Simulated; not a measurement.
# Calculated Na-23 NMR of the central transition for NaLiGa₂Si₄O₁₂

Cell: a Materials Project structure (computed, not necessarily an observed phase).

```cif
data_NaLiGa2Si4O12
_symmetry_space_group_name_H-M 'C2'
_symmetry_Int_Tables_number 5
_cell_length_a 9.7029
_cell_length_b 8.7397
_cell_length_c 5.3419
_cell_angle_alpha 90.000
_cell_angle_beta 109.242
_cell_angle_gamma 90.000
loop_
_atom_site_label
_atom_site_type_symbol
_atom_site_symmetry_multiplicity
_atom_site_Wyckoff_symbol
_atom_site_fract_x
_atom_site_fract_y
_atom_site_fract_z
Na Na 2 a 0.5000 0.2060 0.0000
Li Li 2 b 0.5000 0.7773 0.5000
Ga3 Ga 2 b 0.5000 0.4020 0.5000
Ga4 Ga 2 a 0.5000 0.6011 0.0000
Si5 Si 4 c 0.2928 0.0907 0.4952
Si7 Si 4 c 0.7059 0.9094 0.0024
O9 O 4 c 0.1122 0.0849 0.3899
O11 O 4 c 0.8859 0.9222 0.1115
O13 O 4 c 0.3551 0.0023 0.2827
O15 O 4 c 0.6462 0.9953 0.2214
O17 O 4 c 0.3599 0.2603 0.5545
O19 O 4 c 0.6350 0.7417 0.9269
```

One atom of each set is listed; the run and its k-mesh use a cell of 20 atoms with edges of 6.53, 6.53, 5.34 Å.

All values are calculated (DFT, PBE, plane waves and PAW, scalar-relativistic, 420 eV cutoff, Γ-centred 4×4×4 k-points, Fermi–Dirac smearing 0.02 eV), not measured.

Na-23 has I = 3/2 and Q = 104.0 mb (Pyykkö 2018); at 28.2 T its Larmor frequency is ν₀ = 317.8 MHz. Only the quadrupole interaction is simulated: positions count from each site's isotropic chemical shift, and J coupling is left out, as are shift anisotropy and dipolar coupling, which fast spinning averages.

**Question.** Simulate the second-order pattern (fast magic-angle spinning, Gaussian broadening 0.05 kHz) of site Na (6 O at 2.36–2.39 Å).

**Answer.** The calculation gives C_Q = 3.55 MHz and η = 0.06, so ν_Q = 1.78 MHz and the centre of gravity lies at -3.13 ppm (-0.995 kHz).

offset (kHz), height and a bar:
```
   -2.597          0 
   -2.535          0 
   -2.473          4 #
   -2.410          5 #
   -2.348          5 ##
   -2.286          5 ##
   -2.224          5 ##
   -2.162          5 ##
   -2.100          5 ##
   -2.037          6 ##
   -1.975          6 ##
   -1.913          6 ##
   -1.851          6 ##
   -1.789          6 ##
   -1.727          6 ##
   -1.665          7 ##
   -1.602         28 #########
   -1.540         81 ########################
   -1.478         72 ######################
   -1.416         52 ################
   -1.354         45 #############
   -1.292         41 ############
   -1.229         39 ############
   -1.167         38 ###########
   -1.105         37 ###########
   -1.043         36 ###########
   -0.981         36 ###########
   -0.919         37 ###########
   -0.856         38 ###########
   -0.794         39 ############
   -0.732         41 ############
   -0.670         44 #############
   -0.608         48 ##############
   -0.546         54 ################
   -0.483         66 ####################
   -0.421        100 ##############################
   -0.359         90 ###########################
   -0.297         22 #######
   -0.235          0 
   -0.173          0
```

Cost: the run behind this (20 atoms in its input) needed 73 s of wall time on one thread of Arm Neoverse V1. Launch command: `dft run input.yaml --threads 1 --pin off --max-ram 2560MiB --backend cpu --events-out ev --progress --plain --runs-dir out`. The host was shared, so the time is rough. The program was a development build.
